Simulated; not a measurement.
A first try at a scan of the Hubbard U of TiSe2, space group P-3m1, using the program through its Python package.

Script `plus_u_tise2.py`:
```python
"""How the states of TiSe2 follow the Hubbard U."""

import dft as az
import numpy as np


def count_gap(report):
    # lowest empty less highest filled band, counting bands; zero where they overlap
    return max(report.get("gap_by_band_count_ev") or 0.0, 0.0)

system = (
    az.Lattice.from_parameters(3.536, 3.536, 6.004, alpha=90, beta=90, gamma=120)
    .space_group(164)
    .atom("Ti", (0.0, 0.0, 0.0))
    .atom("Se", (1 / 3, 2 / 3, 0.2552))
)

model = (
    system.calculation()
    .kpoints(6, 6, 4)
    .functional("PBE")
    .occupations("Fixed")
    .band_table()
)
rows = []
for u in [0.0, 1.5, 3.0, 4.5, 6.0]:
    report = model.hubbard("Ti", "d", u_eff=u).run(threads=1).report
    shell = report["hubbard"]["n_scf"]
    rows.append((u, count_gap(report), sum(shell) / len(shell), report["n_iterations"]))
print("      U_eff eV  gap by band count eV  Ti d occupation (projector)      iterations")
for row in rows:
    print(f"{str(row[0]):>14s}  {row[1]:20.3f}  {row[2]:27.4f}  {row[3]:14d}")
print("eigenvalues of the first occupation matrix at the last U, by spin:")
for channel in report["hubbard"]["n_eig"][0]:
    print("  ", " ".join(f"{n:.3f}" for n in channel))
```

```console
$ python plus_u_tise2.py
DeckWarning: basis.ecutwfc = 420 eV, auto-derived from the records' recommended cutoffs: set by Ti (normal level)
RunWarning: iter 1: σ=0 fill of 22 bands saw a band overlap (occupied 8.5106 eV > unoccupied 8.1635 eV) — on an unconverged iterate often a transient of an unconverged empty band; one that stands at [...]
RunWarning: the bands overlap at the fill by count (22 filled at each k-point of a channel): the highest filled level, 10.073587 eV at k-index 0, stands 0.6056 eV over the lowest empty one, 9.468004 [...]
      U_eff eV  gap by band count eV  Ti d occupation (projector)      iterations
           0.0                 0.000                       2.7519              12
           1.5                 0.000                       2.6695              14
           3.0                 0.000                       2.5895              12
           4.5                 0.166                       2.5092              11
           6.0                 0.670                       2.4359              11
eigenvalues of the first occupation matrix at the last U, by spin:
   0.090 0.102 0.102 0.462 0.462
```
(Warnings from the package without file and line, shortened, repeats left out.)

The script ran to its end, but the result can't be trusted. Why?

The fault: fixed occupations, though the bands overlap at this level of theory. The change:

```diff
--- before
+++ after
@@ -21,3 +21,3 @@
     .functional("PBE")
-    .occupations("Fixed")
+    .occupations("fermi_dirac", width=0.1)
     .band_table()
```

After the fix:

`python plus_u_tise2.py` gives:
```text
DeckWarning: basis.ecutwfc = 420 eV, auto-derived from the records' recommended cutoffs: set by Ti (normal level)
      U_eff eV  gap by band count eV  Ti d occupation (projector)      iterations
           0.0                 0.000                       2.7751               9
           1.5                 0.000                       2.6978              11
           3.0                 0.000                       2.6113              11
           4.5                 0.173                       2.5178              11
           6.0                 0.670                       2.4369              10
eigenvalues of the first occupation matrix at the last U, by spin:
   0.091 0.103 0.103 0.461 0.461
```
(Warnings from the package without file and line.)

Reading the output:
- A gap by band count of zero or less means overlapping bands, a metal.
- A Hubbard U without spin forces both spins into the same orbitals, which can open a gap or pick a state that a spin-polarised run wouldn't.
- The structure is a deposited one; some such entries were measured under pressure or heat, so a shift against it needn't be the functional's error alone.
- Levels are Kohn-Sham eigenvalues on this mesh, without spin-orbit coupling.
- Shell occupations and the effect of U depend on the projectors; a run with no .spin step is spin-unpolarised, and each U may end in a state that isn't the lowest.
- It ran for 17 s on 1 thread of Arm Neoverse V1, with other jobs on the host, peak memory 0.42 GiB.

(A comment or docstring line of the script was reworded after the run, the code is as it ran.)
